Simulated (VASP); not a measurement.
# Compounds in the zincblende structure: elastic tensor

PBEsol, elastic tensor by finite differences, VASP 6.6.1. Geometry: relaxed with this functional. Cutoff, mesh and other numerical settings are chosen for each system.

| System | Bulk modulus (GPa) | Shear modulus (GPa) | Young's modulus (GPa) | Poisson's ratio |
|---|---|---|---|---|
| GaN | 186.9 | 106.7 | 269.0 | 0.260 |
| SiC | 221.9 | 187.4 | 438.8 | 0.170 |
| BP | ? | ? | ? | ? |
| GaAs | 69.3 | 43.2 | 107.2 | 0.242 |
| InAs | 55.8 | 25.5 | 66.4 | 0.301 |
| BeTe | 60.3 | 40.7 | 99.7 | 0.225 |

What does the same calculation give for BP?

## Answer

Bulk modulus (GPa): 169.3; Shear modulus (GPa): 163.6; Young's modulus (GPa): 371.3; Poisson's ratio: 0.135.

Limits: the cell was relaxed beforehand at a higher cutoff and on a dense mesh; whether these settings would do for relaxing it wasn't tried; noted for InAs: this mesh shows next to no band gap under this functional, though the smearing is one for insulators.

## Input for SiC

INCAR:
```
PREC = Accurate
ENCUT = 880
EDIFF = 1E-7
ISMEAR = 0
SIGMA = 0.02
LREAL = F
LASPH = T
ALGO = Normal
NELM = 120
LWAVE = F
LCHARG = F
GGA = PS
IBRION = 6
NFREE = 2
POTIM = 0.015
NSW = 1
ISIF = 3
KPAR = 2
```

KPOINTS:
```
Automatic mesh
0
Gamma
  14 14 14
  0 0 0
```

POSCAR:
```
SiC
1.0
    0.0000000000      2.1790000000      2.1790000000
    2.1790000000      0.0000000000      2.1790000000
    2.1790000000      2.1790000000      0.0000000000
Si C
1 1
Direct
    0.0000000000      0.0000000000      0.0000000000
    0.7500000000      0.7500000000      0.7500000000
```

Commands:
```
cat potpaw_PBE.64/Si/POTCAR potpaw_PBE.64/C/POTCAR > POTCAR
mpirun -np 2 vasp_std > vasp.out
```

Time and hardware: 6 timed runs behind this (inputs of 2 atoms) took 8.1 to 14 min of wall time each (median 11 min), on 2 MPI ranks of various AMD EPYC and Intel Xeon processors. The hosts were shared with other jobs.
